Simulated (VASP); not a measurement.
Set up this calculation in VASP 6.6.1, as the native input.

| Quantity | Value |
| --- | --- |
| Task | single point |
| Functional | PBEsol |
| Potentials or basis | VASP PAW PBE potentials, release 64 (In_d, Ge_d, O) |
| Cutoff | 900 eV |
| k mesh | 7 × 7 × 7 |
| Occupations | gaussian, width 0.05 eV |
| Spin | no spin polarisation |
| Further INCAR settings | ADDGRID = False; ALGO = Normal; EDIFF = 1e-08; NBANDS = 59 |

The structure of In2Ge2O7 lies in POSCAR:

```
In2Ge2O7
1.0
    3.2950000000     -4.3600000000      0.0000000000
    3.2950000000      4.3600000000      0.0000000000
   -1.0208464019      0.0000000000      4.8027047196
In Ge O
2 2 7
Direct
    0.6941500000      0.3103170000      0.5031290000
    0.3120690000      0.6974770000      0.4999720000
    0.7666700000      0.7700840000      0.1109800000
    0.2235110000      0.2285690000      0.8987940000
    0.0600890000      0.3950730000      0.6943040000
    0.6168810000      0.9414300000      0.2959390000
    0.9341060000      0.5978670000      0.2833410000
    0.4120900000      0.0914280000      0.7142140000
    0.5764130000      0.5854210000      0.7701560000
    0.4251510000      0.4065420000      0.2212440000
    0.0015500000      0.0037640000     -0.0077570000
```

The cell isn't the ideal one: grid = ENCUT=900 k=7x7x7 ISMEAR=0 SIGMA=0.05 PREC=Accurate EDIFF=1e-08 LREAL=False ADDGRID=False LASPH=True; atoms moved at random, drawn with an rms of 0.1 Å.

The input as run:

INCAR

```
PREC = Accurate ; ENCUT = 900
EDIFF = 1E-8 ; ISMEAR = 0
SIGMA = 0.05 ; LREAL = False
LASPH = True ; NELM = 100
ALGO = Normal ; ISIF = 2
LWAVE = False ; LCHARG = False
GGA = PS ; NBANDS = 59
ADDGRID = False
```

KPOINTS

```
Automatic mesh
0
Gamma
  7 7 7
```

Potentials or basis: VASP PAW PBE potentials, release 64 (In_d, Ge_d, O).

The run is started by

```console
$ cat potpaw_PBE.64/In_d/POTCAR potpaw_PBE.64/Ge_d/POTCAR potpaw_PBE.64/O/POTCAR > POTCAR
$ mpirun -np 1 vasp_std > vasp.out
```

It gave:

```
Pressure               : 9.6 GPa
Largest force          : 3.818 eV/Å
Band gap on the k mesh : 2.10 eV, direct
```

Caveat: the PAW data sets were made with another functional, which shifts forces and pressure a little; spin-orbit coupling is left out, which moves the levels of the heavy elements; an odd mesh through Γ misses points on the zone boundary, where band edges often lie.

It took 60 min on 1 thread of Intel(R) Xeon(R) 6975P-C (Granite Rapids) (shared host), peak memory 2.2 GiB.
